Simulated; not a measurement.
# SnSb: a tetragonal deformation path

The task here is to estimate one member of a computed series from the others.

Method: DFT PBEsol, scalar-relativistic, plane waves, PAW.

1 further run of the same task is left out (set aside as unsound or not needed).

## The structure to begin with

It takes space group F-43m (No. 216, cubic). The conventional cell has a = 6.918 Å, b = 6.918 Å, c = 6.918 Å, α = 90.00°, β = 90.00°, γ = 90.00°. Sn (site symmetry -43m) has 4 Sb at 3.00 Å as nearest neighbours. Around Sb (site symmetry -43m) lie 4 Sn at 3.00 Å.

Coordinates:

```
Sn Sb
1.0
     0.00000    3.45923    3.45923
     3.45923    0.00000    3.45923
     3.45923    3.45923    0.00000
Sn Sb
1 1
Direct
  0.00000 0.00000 0.00000
  0.75000 0.75000 0.75000
```

The structure comes from the Materials Project (structure only).

Set-up of the first run:

Contents of input.yaml:

```yaml
crystal:
  lattice:
    - [0.0, 3.459226, 3.459226]
    - [3.459226, 0.0, 3.459226]
    - [3.459226, 3.459226, 0.0]
  atoms:
    - { symbol: Sn, position: [0.0, 0.0, 0.0] }
    - { symbol: Sb, position: [0.75, 0.75, 0.75] }
basis:
  ecutwfc: 420
kpoints:
  mp_grid: { grid: [4, 4, 4] }
hamiltonian:
  xc: pbesol
scf:
  occupations: { method: gaussian, width: 0.1 }
output:
  forces: true
  stress: true
  eigenvalues: true
```

Among the steps run: Probe: one point at the start; Zero of the scan; ρ = 0.707; At ρ = 1.414; Point ρ = 0.850.

One table of the session follows, with a row left open; its other results are not shown here.

The scan, with free energies counted from the undisturbed cell:

| ρ | ΔE (meV/atom) | pressure (GPa) |
| --- | --- | --- |
| 0.707 | 57.2 | -4.6 |
| 0.850 | ? | ? |
| 1.000 | 0.0 | -1.8 |
| 1.414 | 136.8 | -4.4 |

**Question.** Estimate the row for ρ = 0.850.

Worked estimate for «ΔE (meV/atom)». A straight line through the neighbours (0.707, 57.2) and (1.000, 0.0) gives 57.2 + (0.0 − 57.2) × (0.850 − 0.707) / (1.000 − 0.707) = 29.3; a parabola fitted to 3 rows on both sides gives 13.3.

The run gave: ΔE (meV/atom): -0.3; pressure (GPa): -2.8. In «ΔE (meV/atom)» the line misses by +29.6 and the parabola by +13.6.

Run times: 5 of the runs behind this (PBEsol single point; inputs of 2 atoms) needed 1.8 to 37 s of wall time each (median 33 s), on one thread (processor not recorded). The program was a development build.
